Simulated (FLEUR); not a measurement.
CsI:

```
Cs I
1.0
     0.00000    3.90508    3.90508
     3.90508    0.00000    3.90508
     3.90508    3.90508    0.00000
Cs I
1 1
Direct
  0.00000 0.00000 0.00000
  0.50000 0.50000 0.50000
```

The cell comes from a database or a generator and needn't be the stable form of this composition.

Base run:

```yaml
Program: FLEUR MaX-R8.1 (patched build s14)
Functional: LDA
Potentials_or_basis: all-electron
Basis: FLAPW
Kmax: 3.8 1/bohr
k_mesh: 6 × 6 × 6
Occupations: gaussian, width 0.05 eV
Spin: no spin polarisation
```

Its results: band gap on the k mesh 3.54 eV, direct.

Question: The run is repeated on the same cell with these changes: functional from LDA to PBE; occupations from gaussian, width 0.05 eV to fermi-dirac, width 0.05 eV. What comes out?

Answer: Band gap on the k mesh 3.90 eV, direct.

Caveats: spin-orbit coupling is left out, which moves the levels of the heavy elements.

Cost: of two timed runs behind this (inputs of 2 atoms), the shorter took 75 s of wall time and the longer 77 s, on one thread of Intel Xeon Platinum 8175M (Skylake/Cascade Lake). For example: PBE single point, 77 s. The hosts were shared, so the times are rough.
